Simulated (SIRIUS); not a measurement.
TaRu:

```
CELL_PARAMETERS angstrom
1.65412 -2.34161 0.00000
1.65412 2.34161 0.00000
0.00000 0.00000 4.16242
ATOMIC_POSITIONS crystal
Ta 0.50000 0.50000 0.50000
Ru 0.00000 0.00000 0.00000
```

The cell comes from a database or a generator and needn't be the stable form of this composition.

Base run:

| Item | Value |
| --- | --- |
| Program | SIRIUS 7.10.0 |
| Functional | PBE |
| Potentials or basis | PseudoDojo 0.5 PBE standard (scalar relativistic) |
| Cutoff | 1152 eV |
| Density cutoff | 4606 eV |
| k mesh | 7 × 7 × 5 |
| Occupations | fermi-dirac, width 0.05 eV |
| Spin | no spin polarisation |

Its results: band gap on the k mesh none (metal or under the smearing width); pressure -0.3 GPa.

The run is repeated on the same cell with these changes: potentials or basis from PseudoDojo 0.5 PBE standard (scalar relativistic) to SSSP 1.3.0 PBE efficiency; cutoff from 1152 eV to 828 eV; density cutoff from 4606 eV to 6645 eV. What comes out?

Band gap on the k mesh none (metal or under the smearing width); pressure -0.7 GPa.

Of two timed runs behind this (PBE single point; inputs of 2 atoms), the shorter took 51 s of wall time and the longer 70 s, on one thread of Arm Neoverse V2. The hosts were shared, so the times are rough.
